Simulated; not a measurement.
## NaBH₄: Quadrupolar parameters

The cell is a Materials Project structure (computed, not necessarily an observed phase).

```cif
data_NaBH4
_symmetry_space_group_name_H-M 'Pnma'
_symmetry_Int_Tables_number 62
_cell_length_a 8.6718
_cell_length_b 5.1067
_cell_length_c 6.1633
_cell_angle_alpha 90.000
_cell_angle_beta 90.000
_cell_angle_gamma 90.000
loop_
_atom_site_label
_atom_site_type_symbol
_atom_site_symmetry_multiplicity
_atom_site_Wyckoff_symbol
_atom_site_fract_x
_atom_site_fract_y
_atom_site_fract_z
Na Na 4 c 0.6514 0.2500 0.2434
B B 4 c 0.7978 0.2500 0.8813
H9 H 4 c 0.8604 0.2500 0.7033
H13 H 4 c 0.8436 0.7500 0.3564
H17 H 8 d 0.3376 0.0595 0.5105
```

One atom of each set is listed.

Method: Kohn–Sham DFT, r2SCAN, plane waves and PAW, scalar-relativistic, 500 eV cutoff, Γ-centred 4×6×5 k-points, Fermi–Dirac smearing 0.02 eV.

Conventions: |V_zz| ≥ |V_yy| ≥ |V_xx|, η = (V_xx − V_yy)/V_zz, C_Q = eQV_zz/h. ν_Q = 3|C_Q|/[2I(2I − 1)].

²³Na: I = 3/2, Q = 104.0 mb; B-10: I = 3, Q = 84.59 mb; 2H: I = 1, Q = 2.858 mb. Nuclear quadrupole moments: year-2017 set (Pyykkö).

```
site  atoms                             first shell  C_Q (MHz)     η  ν_Q (MHz)
  Na      4  7 H at 2.19–2.57 Å; also 1 B at 2.57 Å       3.92  0.16       1.96
   B      4                      4 H at 1.22–1.24 Å      0.267  0.71      0.027
  H9      4                           1 B at 1.22 Å      0.123  0.09      0.185
 H13      4                           1 B at 1.24 Å      0.115  0.05      0.173
 H17      8                           1 B at 1.23 Å      0.117  0.14      0.175
```

At H9, H13 and H17 V_zz points along its bond to B (within 3°) in each case.

The largest force is 0.3 eV/Å, so the atoms aren't at the calculated equilibrium and relaxing them would move these values. The lattice is static: at room temperature BH₄ may turn and average the couplings of its hydrogen.

The run behind this (24 atoms in its input) took 79 s on one thread of Arm Neoverse V2. The command was `dft run input.yaml --threads 1 --pin off --max-ram 2560MiB --backend cpu --events-out ev --progress --plain --runs-dir out`. The host was shared, and the program was a development build.
